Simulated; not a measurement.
ZrRu: stiffness from a series of strains

```
CELL_PARAMETERS angstrom
3.25000 0.00000 0.00000
0.00000 3.25000 0.00000
0.00000 0.00000 3.25000
ATOMIC_POSITIONS crystal
Zr 0.50000 0.50000 0.50000
Ru 0.00000 0.00000 0.00000
```

Atoms are numbered in the order listed.

The geometry is COD entry 1539013, unchecked; take it as a test cell.

These are results of DFT, PBEsol, all-electron LAPW, scalar-relativistic, not measurements.

Sampling and basis: a Γ-centred 13×13×13 k mesh, Fermi–Dirac smearing of 0.08 eV, basis error target 0.25 meV/atom, no spin polarisation.

The strain is applied along the Cartesian axes of the cell as listed (the other components stay zero). Fractional coordinates are held (clamped ions).

σ is the change of stress from the unstrained cell, whose pressure is -3.16 GPa (positive in compression); in σ tension is positive, so slopes are stress–strain coefficients at that pressure. In a metal the k mesh adds noise.

Only quantities that a quadratic follows smoothly over the whole series are listed; rougher ones are left out.

```
εxx = εyy  σzz (GPa)  σxx (GPa)
  -0.0200      -5.10      -9.74
   0.0000       0.00       0.00
   0.0100       2.08       4.27
   0.0200       3.90       8.16
```

Fit the series and read off the stiffness at zero strain.

Least-squares fits y = p0 + p1 x + p2 x² to the rows give σzz (GPa): p1 = 225, p2 = -1500; σxx (GPa): p1 = 447, p2 = -2000. So 2 C12 = 225 GPa and C11 + C12 = 447 GPa.

One run, at εxx = εyy = -0.0100, is withheld. Predict its row.

The fits give -2.41, -4.67; the run gave -2.37, -4.67.

Time and hardware: 5 timed runs behind this (inputs of 2 atoms) needed 30 s to 2.2 min of wall time each (median 88 s), on one thread of Intel Xeon 6975P-C (Granite Rapids) or Intel Xeon Platinum 8488C (Sapphire Rapids). Launch command: `dft run input.yaml --threads 1 --pin off --max-ram 3072MiB --backend cpu --events-out ev --progress --plain --runs-dir out`. The hosts were shared, so the times are rough. The program was a development build.
